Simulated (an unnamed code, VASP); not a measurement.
# Two plane-wave programs on PtS

File POSCAR:

```
PtS
1.0
    3.4944617300      0.0000000000      0.0000000000
    0.0000000000      3.4944617300      0.0000000000
    0.0000000000      0.0000000000      6.1162938900
Pt S
2 2
Direct
    0.5000000000      0.0000000000      0.5000000000
    0.0000000000      0.5000000000      0.0000000000
    0.0000000000      0.0000000000      0.7500000000
    0.0000000000      0.0000000000      0.2500000000
```

Contents of INCAR.step1:

```
PREC     = Accurate       # precision mode
ENCUT    = 520            # plane-wave cutoff, eV
ISMEAR   = -1             # smearing method
SIGMA    = 0.01           # smearing width, eV
LREAL    = F              # projectors in reciprocal space
LASPH    = T              # aspherical terms in the spheres
NELM     = 100            # most SCF steps
NBANDS   = 24             # bands
GGA      = PE             # functional
ALGO     = Normal         # electronic algorithm
EDIFF    = 1E-4           # SCF threshold, eV
LWAVE    = T              # write WAVECAR
LCHARG   = F              # write CHGCAR
```

Contents of INCAR.step2:

```
PREC     = Accurate       # precision mode
ENCUT    = 520            # plane-wave cutoff, eV
EDIFF    = 1E-8           # SCF threshold, eV
ISMEAR   = -1             # smearing method
SIGMA    = 0.01           # smearing width, eV
LREAL    = F              # projectors in reciprocal space
LASPH    = T              # aspherical terms in the spheres
NELM     = 100            # most SCF steps
ALGO     = Normal         # electronic algorithm
ISIF     = 2              # what is computed and relaxed
LWAVE    = F              # write WAVECAR
LCHARG   = F              # write CHGCAR
METAGGA  = R2SCAN         # meta-GGA
LMIXTAU  = T            
LEFG     = T            
NBANDS   = 24             # bands
ISTART   = 1
```

The input KPOINTS:

```
regular mesh
0
Gamma
  8 8 5
```

Input for the unnamed code:

```yaml
crystal:
  lattice:
    - [3.49446173, 0.0, 0.0]
    - [0.0, 3.49446173, 0.0]
    - [0.0, 0.0, 6.11629389]
  atoms:
    - { symbol: Pt, position: [0.5, 0.0, 0.5] }
    - { symbol: Pt, position: [0.0, 0.5, 0.0] }
    - { symbol: S, position: [0.0, 0.0, 0.75] }
    - { symbol: S, position: [0.0, 0.0, 0.25] }
kpoints:
  mp_grid: { grid: [8, 8, 5] }
  band_path:
    path:
      - [0.0, 0.0, 0.0]
      - [0.0, 0.5, 0.0]
      - [0.5, 0.5, 0.0]
      - [0.0, 0.0, 0.0]
      - [0.0, 0.0, 0.5]
      - [0.0, 0.5, 0.5]
      - [0.5, 0.5, 0.5]
      - [0.0, 0.0, 0.5]
      - [0.0, 0.5, 0.0]
    npoints: 8
scf:
  occupations: { method: fermi_dirac, width: 0.01 }
hamiltonian:
  xc: r2scan
  pseudopotentials: { kind: paw }
output:
  forces: true
  stress: true
  eigenvalues: true
  efg: { contact_densities: true }
  populations: true
  bader: true
  dos: { projected: true, de: 0.2, e_range: [-14, 8] }
  write_density: true
  write_potential: true
  elf: true
  volumetric_format: npy
```

Alike in both runs: task electric field gradients; functional r2SCAN; k mesh 8 × 8 × 5; occupations fermi-dirac, width 0.01 eV; no spin polarisation.

|  | VASP | unnamed code |
| --- | --- | --- |
| version | VASP 6.6.1 | unnamed code |
| potentials or method | VASP PAW PBE potentials, release 64 (Pt, S) | PAW with the unnamed code's default frozen-core files, scalar-relativistic |
| plane-wave cutoff (eV) | 520 | 500 |
| valence electrons in the cell | 32 | 48 |

|  | VASP | unnamed code | unnamed code less VASP |
| --- | --- | --- | --- |
| gap on the k mesh at the Fermi level (eV) | 0.69 | 0.78 | +0.094 |
| pressure (GPa) | 0.0 | -0.1 | -0.03 |
| largest component of the traceless stress (GPa) | 0.11 | 0.12 | +0.009 |
| Vzz of the field gradient on the site that differs most (V/Å²) | 372.7 | 121.8 | -250.90 |

The functional is the same, so the differences come from potentials, cutoffs and numerics. The two sets of potentials don't hold the same shells in valence. The unnamed code warned: «gradients_without_spin_orbit».

Caveats: the PAW data sets were made with another functional, which shifts forces and pressure a little (VASP); spin-orbit coupling is left out, which moves the levels of the heavy elements; an odd mesh through Γ misses points on the zone boundary, where band edges often lie. r2SCAN opens gaps a little over a GGA but as a rule still falls short of measured ones.

Run times:

|  | unnamed code | VASP |
| --- | --- | --- |
| wall time | 81 s | not given |
| run on | 1 thread | 1 core |
| processor | not recorded | Intel Xeon Platinum 8259CL (Skylake/Cascade Lake) |
| launch command | `dft run input.yaml --threads 1 --pin off --max-ram 3072MiB --backend cpu --events-out ev --progress --plain --runs-dir out` | `mpirun -np 1 vasp_std > vasp.out` |

Each run was timed once on a shared host, so it is rough. A run may also have computed things that aren't shown. The unnamed code was a development build.
